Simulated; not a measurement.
TaC, 2 atoms in the cell. It takes space group Fm-3m (No. 225, cubic). Conventional cell: a = 4.446 Å, b = 4.446 Å, c = 4.446 Å, α = 90.00°, β = 90.00°, γ = 90.00°. Ta (site symmetry m-3m) has 6 C at 2.22 Å as nearest neighbours. C (site symmetry m-3m) is surrounded by 6 Ta at 2.22 Å. 

```yaml
Program: an electronic-structure code
Task: single point
Functional: LC-wPBE
Dispersion: D3(BJ)-ATM
Potentials_or_basis: built-in PAW
Cutoff: 420 eV
Density_cutoff: 1680 eV
k_mesh: 6 × 6 × 6
Occupations: fermi-dirac, width 0.1 eV
Spin: no spin polarisation
```

Potentials or basis: built-in PAW.

The run is started by

```sh
$ dft run input.yaml --threads 1 --pin off --max-ram 2560MiB --backend cpu --events-out ev --progress --plain --runs-dir out
```

Hardware: 1 thread of AMD EPYC 9B45 (Zen 5), on a shared host.

Problem. How long does it take, and how much memory?

Solution. Run time: 11 s on 1 thread of AMD EPYC 9B45 (Zen 5), with other jobs on the host, peak memory 0.89 GiB. Counts: scf iterations 24, plane waves 411, k points 16, bands 13.
